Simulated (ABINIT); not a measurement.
CrBr2:

```xyz
3
Lattice="3.7447 -1.8311 0.0000 3.7447 1.8311 0.0000 -0.7268 0.0000 6.4659" Properties=species:S:1:pos:R:3 pbc="T T T"
Br    2.0956    0.0000    4.9579
Br    4.6669    0.0000    1.5080
Cr    0.0000    0.0000    0.0000
```

The cell is a database's computed one.

| Quantity | Value |
| --- | --- |
| Program | ABINIT 10.8.3 (patched build) |
| Task | relaxation of cell and atoms |
| Functional | LDA |
| Potentials or basis | JTH PAW LDA v2.0 |
| Cutoff | 626 eV |
| k mesh | 4 × 4 × 2 |
| Occupations | fermi-dirac, width 0.05 eV |
| Spin | collinear spin, ferromagnetic start |
| Starting moments | [0.0, 0.0, 3.0] μB |

At the start: pressure -3.9 GPa; volume 29.56 Å³/atom.

Question: How do energy, volume and symmetry change on relaxing?

Answer: Over 15 steps the energy falls by 59.3 meV/atom and the volume is 24.10 Å³/atom (-18.4 %); space group C2/m (No. 12, to 0.05 Å); moment 4.00 μB per cell.

Step by step:
```csv
step,energy change (eV),largest force (eV/Å),pressure (GPa),volume (Å³)
1,0.0000,0.5254,-3.90,88.67
2,-0.0308,0.4003,-3.33,87.62
3,-0.0889,0.2994,-0.12,82.77
4,-0.0931,0.2062,-0.55,83.09
5,-0.1024,0.0962,-1.00,82.84
6,-0.1229,0.0943,-1.36,80.94
7,-0.1419,0.0943,-0.94,77.66
8,-0.1499,0.0538,-0.12,74.90
9,-0.1521,0.0586,0.05,74.50
10,-0.1660,0.1732,0.84,72.86
11,-0.1715,0.1877,0.79,72.70
12,-0.1756,0.1417,0.47,72.57
13,-0.1774,0.0755,0.14,72.51
14,-0.1779,0.0348,0.00,72.41
15,-0.1780,0.0224,-0.02,72.31
```

Final structure:
```
Br Cr
1.0
     3.26969   -1.82265    0.18096
     3.26969    1.82265    0.18096
    -0.32218    0.00000    6.04901
Br Cr
2 1
Direct
  0.34528 0.34528 0.75989
  0.65472 0.65472 0.24011
  0.00000 0.00000 0.00000
```

Caveat: the k mesh is coarse (spacing up to 0.49 Å⁻¹), so the values aren't converged; the volume moved by over 15 %.

The LDA cell relaxation behind this (3 atoms in its input) took 6.2 min of wall time on 4 MPI ranks of Arm Neoverse V1. The command was `mpirun --bind-to none -np 4 abinit run.abi > log 2>&1`. The host was shared with other jobs.
